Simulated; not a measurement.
## TeO2 — 17O NMR of the central transition

Cell: an entry of the Crystallography Open Database (COD).

Space group P4_12_12 (No. 92); a = 4.7960, c = 7.6260 Å.

| site | Wyckoff | site symmetry | x | y | z |
| --- | --- | --- | --- | --- | --- |
| Te | 4a | ..2 | 0.0200 | 0.0200 | 0.0000 |
| O | 8b | 1 | 0.1420 | 0.2680 | 0.1820 |

One atom of each set is listed.

All values are calculated (DFT, PBE, plane waves and PAW, scalar-relativistic, 420 eV cutoff, Γ-centred 5×5×3 k-points, Fermi–Dirac smearing 0.02 eV), not measured.

17O has I = 5/2 and Q = -25.58 mb (Pyykkö 2018); at 35.2 T its Larmor frequency is ν₀ = 203.3 MHz. Only the quadrupole interaction is simulated: positions count from each site's isotropic chemical shift, and J coupling is left out, as are shift anisotropy and dipolar coupling, which fast spinning averages.

Simulated pattern of one O site (fast magic-angle spinning, Gaussian broadening 0.2 kHz):

offset (kHz), height and a bar:
```
   -5.054          0 
   -4.833          5 #
   -4.612          9 ###
   -4.390          9 ###
   -4.169         10 ###
   -3.948         10 ###
   -3.727         18 ######
   -3.506         34 ##########
   -3.285         40 ############
   -3.064         46 ##############
   -2.843         68 ####################
   -2.621        100 ##############################
   -2.400         78 #######################
   -2.179         70 #####################
   -1.958         70 #####################
   -1.737         74 ######################
   -1.516         90 ###########################
   -1.295         97 #############################
   -1.074         73 ######################
   -0.852         61 ##################
   -0.631         54 ################
   -0.410         47 ##############
   -0.189         18 #####
    0.032          0
```

Question: Which |C_Q| and η does the pattern imply?

Answer: The pattern spans 4.62 kHz before broadening and its centre of gravity is at -1.99 kHz, which fixes P_Q; the places of the horns and steps fix η. That gives P_Q = 8.22 MHz, |C_Q| = 7.98 MHz and η = 0.42. The sign of C_Q can't be read from the pattern.

At O V_zz runs parallel to the line that joins its two neighbours (within 7°).

At this cell the principal stresses reach 5 GPa in size with PBE, which can matter for small gradients. The largest force is 0.7 eV/Å, so the atoms aren't at the calculated equilibrium and relaxing them would move these values. Without spin–orbit coupling the gradients at and beside Te can be off by some per cent, at some sites by more.

Cost: a run of the calculation behind this (12 atoms in its input) took 18 s on one thread of Arm Neoverse V2. Command: `dft run input.yaml --threads 1 --pin off --max-ram 2560MiB --backend cpu --events-out ev --progress --plain --runs-dir out`. The host was shared, so the time is rough. The program was a development build.
